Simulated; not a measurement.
SiOs: frozen-core PAW against all-electron methods

```
Si Os
1.0
     2.93779    0.00000    0.00000
     0.00000    2.93779    0.00000
     0.00000    0.00000    2.93779
Si Os
1 1
Direct
  0.50000 0.50000 0.50000
  0.00000 0.00000 0.00000
```

Atom numbers follow the list: Si1, Os2.

The cell is the one relaxed in the Materials Project (mp-10015), not relaxed further here; entries there can be hypothetical.

No spin–orbit coupling, which matters for the heavy atoms here.

All numbers are computed: DFT, PBEsol, PAW with the program's default frozen-core files, scalar-relativistic; DFT, PBEsol, all-electron PAW with datasets made for the crystal, scalar-relativistic; DFT, PBEsol, all-electron LAPW, scalar-relativistic.

For PAW: a Γ-centred 11×11×11 k mesh, Fermi–Dirac smearing of 0.03 eV, cutoff 420 eV, no spin polarisation; the PAW files were made with PBE, and the program remakes their frozen cores for this functional. The crystal-made all-electron datasets (AE datasets) take a cutoff of 300 eV at this cell. LAPW targets a basis error of 0.5 meV/atom. The runs share mesh, smearing and spin set-up. Plane-wave (PAW) pressures include the program's estimate of the Pulay term.

Stress and pressure are positive in compression.

Levels count from the Fermi level.

```tsv
quantity	PAW	AE datasets	LAPW
pressure (GPa)	-1.25	-1.22	-1.23
highest filled level at X (eV)	-0.191	-0.191	-0.191
lowest empty level at X (eV)	1.583	1.584	1.584
highest filled level at R (eV)	-3.632	-3.633	-3.633
lowest empty level at R (eV)	1.526	1.526	1.527
highest filled level at Γ (eV)	-0.633	-0.633	-0.633
lowest empty level at Γ (eV)	2.115	2.117	2.117
```

PAW's pressure differs from the LAPW value by -0.03 GPa.

Timing: 3 timed runs behind this (inputs of 2 atoms) took 15 to 25 s of wall time each, on one thread of Arm Neoverse V1. Launch command: `dft run input.yaml --threads 1 --pin off --max-ram 2048MiB --backend cpu --events-out ev --progress --plain --runs-dir out`. The hosts were shared, and the program was a development build.
